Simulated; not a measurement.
## AlN: pressure against volume scale

Results calculated with an electronic-structure code, not measured. Periodic Kohn-Sham DFT of a crystal at fixed atoms, scaled to volume_scale times the given cell; pressure positive in compression, energy less spherical unpolarised free atoms, largest_vzz the field gradient of largest size among the nuclei.

The cell before it is scaled or strained (space group Fm-3m, No. 225):
```
cell vectors (Å)
   0.0000     1.9780     1.9780
   1.9780     0.0000     1.9780
   1.9780     1.9780     0.0000
atoms (fractions of the cell vectors)
Al  0.00000  0.00000  0.00000
N   0.50000  0.50000  0.50000
```

Settings of every row: method all-electron PAW; functional PBE; relativity scalar; k mesh 10x10x10; filling fermi-dirac; smearing width 0.02 eV; nucleus gaussian.

Atom start moment: 0 on all atoms.

```csv
row,volume scale,V (Å³/atom),pressure (GPa)
1,0.94,7.275,49.595
2,0.96,7.429,40.803
3,0.98,7.584,32.801
4,0.99,7.662,?
5,1.01,7.816,22.117
6,1.02,7.894,18.874
7,1.04,8.048,12.818
8,1.06,8.203,7.299
```

Question: what pressure should row 4 give?

Worked fit of pressure. Take u = (V_r/V)^(2/3) − 1 with V_r = 7.816 Å³ an atom, which is twice the finite (Eulerian) strain; such expansions in the strain, on which the Birch-Murnaghan equation of state is built, carry the rest volume and the bulk modulus. The shown rows have u = 0.04898, 0.03443, 0.02029, 0, -0.0066, -0.01931, -0.0317. Least squares give pressure = 22.1147 + 503.751 × u + 1160.42 × u² GPa; a straight line predicts inner rows, each left out in turn, worse (root mean square 0.64 against 0.03 GPa). The rows lie off it by 0.023, -0.031, -0.013, 0.002, 0.034, -0.002, -0.013 (root mean square 0.021 GPa). The withheld row has u = 0.01335, so the fit gives 22.1147 + 503.751 × (0.01335) + 1160.42 × (0.01335)² = 29.047 GPa.

The calculation gave 29.072 GPa. The fit lies 0.025 GPa (0.059 % of the column's range) below it; its largest miss of a shown row is 0.034 GPa.

Run times: 8 timed runs behind this (inputs of 2 atoms) took 2 to 2.2 s of wall time each (median 2.2 s), on one thread of Intel Xeon 6975P-C (Granite Rapids). Launch command: `dft run input.yaml --threads 1 --pin off --max-ram 3072MiB --backend cpu --events-out ev --progress --plain --runs-dir out`. The hosts were shared with other jobs. The program was a development build.
